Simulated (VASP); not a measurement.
## AlPt3: equation of state with PBE

AlPt3:

```
Pt Al
1.0
     3.88993    0.00000    0.00000
     0.00000    3.88993    0.00000
     0.00000    0.00000    3.88993
Pt Al
3 1
Direct
  0.50000 0.00000 0.50000
  0.50000 0.50000 0.00000
  0.00000 0.50000 0.50000
  0.00000 0.00000 0.00000
```

The cell comes from a database or a generator and needn't be the stable form of this composition.

```yaml
Program: VASP 6.6.1
Task: equation of state
Functional: PBE
Potentials_or_basis: VASP PAW PBE potentials, release 64 (Pt, Al)
Cutoff: 520 eV
k_mesh: 7 × 7 × 7
Occupations: fermi-dirac, width 0.05 eV
Spin: no spin polarisation
Further_INCAR_settings: ALGO = Normal; EDIFF = 1e-07; NBANDS = 24
```

The equilibrium volume is 15.03 Å³/atom. The bulk modulus is 225 GPa and the pressure derivative of the bulk modulus is 5.1.

Energy against volume, from the lowest point:
| volume (Å³/atom) | energy (meV/atom) |
| --- | --- |
| 13.832 | 79.90 |
| 14.127 | 43.62 |
| 14.421 | 19.08 |
| 14.715 | 4.92 |
| 15.009 | 0.00 |
| 15.304 | 3.24 |
| 15.598 | 13.75 |

All runs of the series together: 2.8 min on 1 thread of Intel(R) Xeon(R) Platinum 8488C (Sapphire Rapids), on a shared host.

The run has no spin-orbit coupling, so splittings on Pt are missing.
